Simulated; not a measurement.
Compressing PbClF: a fit and a missing row

PbClF, P4/nmm, a = 4.113 Å, c = 7.248 Å. The structure is a COD entry; whether it is the stable form wasn't checked. The program: PBE+D3(BJ), PAW, 420 eV, Γ-centred 6×6×4 mesh on 6 atoms, Gaussian smearing 0.02 eV; no spin polarisation. Shape and atoms are relaxed at each volume; pressure is positive in compression.

```tsv
V (Å³/atom)	P (GPa)
17.980	?
18.593	6.52
19.206	3.95
19.819	1.80
20.432	0.01
21.045	-1.48
21.658	-2.54
22.476	-3.08
```

Question: Take V0 = 20.432 Å³/atom, count pressures from its P0 = 0.01 GPa, fit the third-order Birch–Murnaghan form to the other rows, and predict the missing pressure.

Answer: With the Eulerian strain f = ½[(V0/V)^(2/3) − 1] and y = (P − P0)/[3f(1 + 2f)^(5/2)], the form is the line y = B0 + 1.5 B0 (B0′ − 4) f. Rows (f, y): 0.03245, 57.1; 0.02106, 56.2; 0.01026, 55.3; -0.00976, 53.5; -0.01905, 49.2; -0.03079, 39.2. Means f = 0.0006950, y = 51.750; Σ(Δf)² = 0.003005, ΣΔfΔy = 0.7217; the slope is their ratio. y = 51.58 + 240.1 f GPa, so B0 = 51.6 GPa and B0′ = 4 + 2 × (240.1)/(3 × 51.58) = 7.10. At V = 17.980, f = 0.04448, y = 62.26 and P = 10.29 GPa. The run gave 9.59 GPa, so the fit is 0.70 GPa too high, 5.5 % of the span of the series, against an rms of 0.20 GPa on the fitted rows. The row lies outside the fitted range. A fourth-order term fitted to the same rows gives P = 8.64 GPa at this row's volume (the line 10.29, the run 9.59), no gain.

In 2 of the 8 runs an atom lies near a switch of its D3 coefficient C6 between reference coordination numbers, so the dispersion energy changes steeply there and can bend the curve. Spin–orbit coupling is left out, which can shift energies with elements as heavy as these.

Cost: 8 runs of about 6.6 core-minutes in all, on Arm Neoverse V1 (shared hosts).